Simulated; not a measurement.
Pb, DFT, r2SCAN, PAW with the program's default frozen-core files, scalar-relativistic, run on 1 thread of Arm Neoverse V1 on a shared host.

Structure from Materials Project entry mp-20483 (possibly hypothetical), not relaxed further. The listed cell was then made from it by scaling, straining or moving an atom.

Command: `dft run input.yaml --threads 1 --pin off --max-ram 2048MiB --backend cpu --events-out ev --progress --plain --runs-dir out`

```yaml
crystal:
  lattice:
    - [0.0, 2.5275842286, 2.5275842286]
    - [2.5275842286, 0.0, 2.5275842286]
    - [2.5275842286, 2.5275842286, 0.0]
  atoms:
    - { symbol: Pb, position: [0.0, 0.0, 0.0] }
kpoints:
  mp_grid: { grid: [13, 13, 13] }
scf:
  occupations: { method: fermi_dirac, width: 0.05 }
hamiltonian:
  xc: r2scan
  pseudopotentials: { kind: paw }
output:
  forces: true
  stress: true
  eigenvalues: true
  efg: { contact_densities: true }
```

(1) How large is the problem that the program sets up?

(2) About how long does it take, and how much memory does it use?

(3) And the same cell and mesh by LAPW (all electrons), asked for forces, stress, eigenvalues, on the same hardware?

Results:

(1) 84 irreducible k-points, 869 plane waves at Γ, 11 bands.

(2) 6.4 s of wall time for 6 SCF iterations, with a peak of 0.42 GiB. Times on shared machines scatter by tens of per cent.

(3) 11 s, peak memory 0.32 GiB.
